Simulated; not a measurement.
Space group R3m:H (No. 160). a = 5.359 Å, b = 5.359 Å, c = 9.027 Å, α = 90.00°, β = 90.00°, γ = 120.00°
```tsv
atom	site	symmetry	x	y	z
Ba	3a	3m	0.3333	0.6667	0.6930
C	3a	3m	0.3333	0.6667	0.1342
O	9b	.m	0.0557	0.5278	0.1314
```

Equation of state of this BaCO₃ structure (not necessarily the ground state), with shape and atoms relaxed at each volume where symmetry leaves them free. Level of theory: DFT r2SCAN, scalar-relativistic, plane waves, PAW.

Cutoff 500 eV; k points 6×6×6 on the computed 5-atom cell (Γ-centred); Gaussian smearing, width 0.02 eV; no spin polarisation.

| V (Å³/atom) | E − E(largest V) (meV/atom) | P (GPa) | gap on mesh (eV) |
| --- | --- | --- | --- |
| 14.067 | 0.34 | 2.18 | 5.53 |
| 14.516 | -4.26 | 1.11 | 5.40 |
| 14.965 | -5.84 | 0.02 | 5.27 |
| 15.414 | -4.40 | -1.04 | 5.15 |
| 15.863 | 0.00 | -2.08 | 5.00 |

Fit a third-order Birch–Murnaghan equation to E(V).

V0 = 14.98 Å³/atom, B0 = 36 GPa, B0' = -0.7. B0' is unusual or poorly fixed by this range.

Spin-orbit coupling is left out, which matters for the bands of heavy elements.

Wall time of the runs with 5 atoms in the input, where recorded: r2SCAN fixed-volume relaxation (4 runs), 94 s to 1.8 min each; r2SCAN cell relaxation, 2 min. They ran on one thread (processor not recorded). This isn't a like-for-like benchmark. The program was a development build.
